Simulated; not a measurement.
# A point defect in PtSe₂

All numbers below come from an electronic-structure code, DFT PBE, scalar-relativistic, plane waves, PAW. Settings: 420 eV cutoff, 2×2×2 k-mesh, shifted by half a step, Gaussian smearing of 0.01 eV, collinear spin in charge +1 alone.

Host crystal, relaxed:

```
CELL_PARAMETERS angstrom
3.75156 0.00000 0.00000
-1.87578 3.24895 0.00000
0.00000 0.00000 6.50133
ATOMIC_POSITIONS crystal
Pt 0.00000 0.00000 0.00000
Se 0.66667 0.33333 0.79903
Se 0.33333 0.66667 0.20097
```

Supercell of 27 atoms, rows in host cell vectors: -2 -1 1; 1 -1 1; 1 2 1. Atoms relax at the host's cell from a start displaced at random by 0.06 Å near the defect, so other minima may exist. The cell is small, so energies carry finite-size errors of tenths of an eV. The host's Kohn–Sham gap is 0.82 eV. Atoms are taken from and returned to the elements' standard states. Charged cells are corrected for image charges with the computed static dielectric tensor (mean 13.5) and aligned with the host's potential at far atoms (alignment terms reach 0.98 eV). No band-filling term is added, and the Fermi level counts from the host's valence band top.

Spin-orbit coupling is left out, which matters for the bands and energies of heavy elements. Starting moments were lost in some runs.

The defect is an interstitial at (0.250, 0.500, 0.571) of the host cell.

```tsv
charge	E_f at the valence band top (eV)	over the neutral state (eV)	moment (μB)	largest move (Å)	atoms near the site
+2	1.63	0.49	0.00	0.54	1 Se at 2.41 Å, 2 Se at 2.44 Å, 1 Pt at 2.94 Å
+1	1.19	0.06	0.00	0.53	1 Se at 2.39 Å, 2 Se at 2.44 Å, 1 Pt at 2.95 Å
0	1.14	0.00	0.00	0.52	1 Se at 2.35 Å, 2 Se at 2.44 Å, 1 Pt at 2.92 Å
```

Among the charges computed the stable one is 0 at the valence band top and stays so across the gap. In charge +2, +1 the extra carrier would gain by moving to a band edge of the host, so it isn't bound in the gap. In charge +2, +1 the cell has partly filled bands: a level of the defect may be part filled, the carrier may sit in the host's bands, or levels may cross between the k points, so transitions that involve it are doubtful. Other sites of the defect weren't tried.

Q: Which element is it? Judge by the nearest distance in charge 0 and covalent radii.
A. Re
B. Zr
C. Na
D. Pt
E. K

A: D. The nearest neighbour is Se at 2.35 Å, and the summed covalent radii with Se are 3.23 Å for K, 2.86 Å for Na, 2.56 Å for Pt, 2.71 Å for Re, 2.95 Å for Zr, so Pt fits best. Bonds can miss such sums by a tenth of an ångström or more.

Cost: 4 runs of about 76 core-minutes in all, on Arm Neoverse V2 (shared hosts).